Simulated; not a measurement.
CaMn2P2:

```
Mn Ca P
1.0
     3.79455    0.00000    0.00000
    -1.89728    3.28618    0.00000
     0.00000    0.00000    6.78174
Mn Ca P
2 1 2
Direct
  0.66667 0.33333 0.38335
  0.33333 0.66667 0.61665
  0.00000 0.00000 0.00000
  0.33333 0.66667 0.28199
  0.66667 0.33333 0.71801
```

The cell is a database's computed one.

| Quantity | Value |
| --- | --- |
| Program | unnamed code |
| Task | relaxation of cell and atoms |
| Functional | LDA |
| Potentials or basis | built-in PAW |
| Cutoff | 420 eV (not typed: the program's choice for these potentials) |
| k mesh | 8 × 8 × 4 |
| Occupations | fermi-dirac, width 0.05 eV |
| Spin | collinear spin, ferromagnetic start |
| Starting moments | [4.0, 4.0, 0.0, 0.0, 0.0] μB |

At the start: volume 16.91 Å³/atom.

Q: Where does the relaxation end?

A: It ends after 8 steps and the volume is 15.49 Å³/atom (-8.4 %); space group P-3m1 (No. 164, to 0.05 Å); moment 2.26 μB per cell.

The path:
| step | energy change (eV) | largest force (eV/Å) | volume (Å³) |
| --- | --- | --- | --- |
| 1 | 0.0000 | 0.6168 | 84.57 |
| 2 | -0.1763 | 0.7185 | 77.91 |
| 3 | -0.2314 | 0.2529 | 77.49 |
| 4 | -0.2448 | 0.1877 | 77.43 |
| 5 | -0.2525 | 0.0310 | 77.41 |
| 6 | -0.2527 | 0.0069 | 77.48 |
| 7 | -0.2527 | 0.0002 | 77.47 |
| 8 | -0.2514 | 0.0005 | 77.47 |

Final structure:
```
Mn Ca P
1.0
     3.68634    0.00000    0.00000
    -1.84317    3.19247    0.00000
     0.00000    0.00000    6.58252
Mn Ca P
2 1 2
Cartesian
  1.8432 1.0642 2.4891
  0.0000 2.1283 4.0934
  0.0000 0.0000 0.0000
  0.0000 2.1283 1.9041
  1.8432 1.0642 4.6784
```

Caveat: the plane-wave basis is chosen anew once the cell has moved, so the energies of steps on either side of that aren't comparable; only a ferromagnetic start was run, and an antiferromagnetic order may lie lower in energy; the PAW data sets come from PBE, with cores solved anew for the run's functional, which leaves a small shift of forces and pressure.

Time and hardware: the LDA cell relaxation behind this (5 atoms in its input) needed 1.7 min of wall time on 2 threads of Intel Xeon at 2.5 GHz (Skylake/Cascade Lake), with a peak memory of 0.51 GiB. Launch command: `dft run input.yaml --threads 2 --pin off --max-ram 5632MiB --backend cpu --events-out ev --progress --plain --runs-dir out`. The host was shared, so the time is rough. The program was a development build.
